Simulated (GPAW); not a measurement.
PBE against PBE-D3(0), PBEsol-D3(0), LDA over 6 crystals

Computed equilibrium volume (Å³/atom) at each level. Volumes are each level's own minimum, from an equation of state or a relaxation of the cell. Spin polarisation and spin-orbit coupling are off unless named.

- PBE: GPAW (GPAW PAW data sets (gpaw-data 1.2.1)); cutoffs 600 to 800 eV; k meshes of 729 to 2197 points
- PBE-D3(0): GPAW (GPAW PAW data sets (gpaw-data 1.2.1)); cutoffs 600 to 800 eV; k meshes of 729 to 1728 points
- PBEsol-D3(0): GPAW (PAW data sets generated for this functional); cutoffs 600 to 800 eV; k meshes of 729 to 1728 points
- LDA: GPAW (the program's PAW data sets (release 1.2.1) made for this functional) for SiC, Pd, W, C, Pb; GPAW (PAW data sets generated for this functional) for BP; cutoffs 600 to 800 eV; k meshes of 729 to 2197 points

| crystal | PBE | PBE-D3(0) | PBEsol-D3(0) | LDA |
| --- | --- | --- | --- | --- |
| SiC (F-43m) | 10.571 | 10.476 | 10.333 | 10.205 |
| Pd (Fm-3m) | 15.309 | 14.665 | 14.130 | 14.139 |
| W (Im-3m) | 16.134 | 15.744 | 15.355 | 15.350 |
| C (Fd-3m) | 5.701 | 5.662 | 5.589 | 5.513 |
| Pb (Fm-3m) | 31.685 | 30.592 | 29.025 | 28.856 |
| BP (F-43m) | 11.790 | 11.615 | 11.438 | 11.344 |

How do the values move from PBE?

PBE-D3(0) lies below PBE in 6 of 6 crystals, with a median shift of -2.0 % (-4.2 % for Pd to -0.7 % for C). PBEsol-D3(0) lies below PBE in 6 of 6 crystals, with a median shift of -3.9 % (-8.4 % for Pb to -2.0 % for C). LDA lies below PBE in 6 of 6 crystals, with a median shift of -4.3 % (-8.9 % for Pb to -3.3 % for C). The figures use the values as printed. Spin-orbit coupling, where left out, moves volumes and moduli of the heaviest elements a little. Meshes of this size aren't converged for the metals. LDA stands for any of its common fits to the electron gas. Columns can differ in potentials, meshes and smearing within a row, which adds scatter of its own. Median core time of an entry, rough and on shared hosts of several kinds: PBE 63 s, PBE-D3(0) 56 s, PBEsol-D3(0) 64 s, LDA 57 s.

The volumes fall from PBE through PBE-D3(0) and PBEsol-D3(0) to LDA in every crystal except Pd, where the last two are reversed by a negligible margin. PBE's gradient correction favours inhomogeneous densities and so loosens the lattice, while D3 adds a pairwise attraction that pulls it in.

That attraction contracts all three metals more than any of the covalent crystals, from -4.2 % in Pd to -0.7 % in diamond. Compressibility can't be the whole reason, since W is very stiff yet shrinks more than SiC or BP; large dispersion coefficients and many close neighbours probably contribute. In a real metal, conduction electrons screen such pair forces, so the near-LDA volumes of PBEsol-D3(0) for Pd, W and Pb suggest overbinding rather than better physics, as PBEsol already corrects much of PBE's expansion by itself. Without a plain PBEsol column, the shift from PBE to PBEsol-D3(0) can't be divided between the changed functional and the dispersion term.

Wall-clock times: PBE+D3 equation of state (6 runs), 38 s to 2 min each; LDA equation of state (6 runs), 19 to 90 s each; PBE equation of state (6 runs), 52 s to 1.7 min each; PBEsol+D3 equation of state (6 runs), 31 s to 2.1 min each. They ran on one thread of various AMD EPYC, Arm Neoverse and Intel Xeon processors. This isn't a like-for-like benchmark. The machines were shared with other jobs.
